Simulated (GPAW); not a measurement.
## TiPd in GPAW: convergence with plane-wave cutoff (eV)

Input of the first run (plane-wave cutoff (eV) 200); the others differ in this setting and in those tied to it:

Contents of run.py:

```python
from ase.dft.bandgap import bandgap
from ase.io import read, write
from ase.units import GPa
from gpaw import GPAW, PW

atoms = read('TiPd.xyz')

calc = GPAW(mode=PW(200),
            xc='PBE',
            kpts={'size': (8, 8, 8), 'gamma': True},
            occupations={'name': 'fermi-dirac', 'width': 0.05},
            nbands=27,
            convergence={'density': 1e-05, 'energy': 1e-05},
            maxiter=100,
            txt='gpaw.txt')
atoms.calc = calc
energy = atoms.get_potential_energy()
forces = atoms.get_forces()
stress = atoms.get_stress()
calc.write('gs.gpw')
write('result.traj', atoms)
print(f'Energy: {energy:.6f} eV')
print('Forces (eV/A):')
print(forces.round(4))
print('Stress (GPa):', (stress / GPa).round(3))
print('Fermi level:', round(calc.get_fermi_level(), 4), 'eV')
print(f'Gap: {bandgap(calc)[0]:.4f} eV, direct: {bandgap(calc, direct=True)[0]:.4f} eV')
```

The input TiPd.xyz:

```xyz
2
Lattice="3.1800000000 0.0000000000 0.0000000000 0.0000000000 3.1800000000 0.0000000000 0.0000000000 0.0000000000 3.1800000000" Properties=species:S:1:pos:R:3 pbc="T T T"
Pd     0.0000000000      0.0000000000      0.0000000000
Ti     1.5900000000      1.5900000000      1.5900000000
```

Potentials or basis: GPAW PAW data sets (gpaw-data 1.2.1), pw.

Command:

```bash
$ OMP_NUM_THREADS=1 python run.py
```

Hardware: 1 thread of Arm Neoverse V1 (shared host).

```csv
plane-wave cutoff (eV),"energy less the tightest run, at zero smearing (meV/atom)",pressure (GPa),SCF cycles,CPU time (s),peak memory (GiB)
200,719.98,-21.64,12,10,0.13
250,442.09,-4.46,13,11,0.13
300,290.65,-6.41,13,12,0.13
350,146.86,-5.13,12,12,0.14
400,67.74,-2.38,12,14,0.14
500,33.32,-0.44,12,25,0.15
600,21.31,-0.58,12,26,0.16
800,3.08,-0.27,12,38,0.18
1000,0.00,-0.09,12,49,0.2
```

Not settled before the last step: the energy (to 1 meV/atom), the pressure (to 0.1 GPa). The tightest run that finished is the yardstick and may itself not be fully converged.
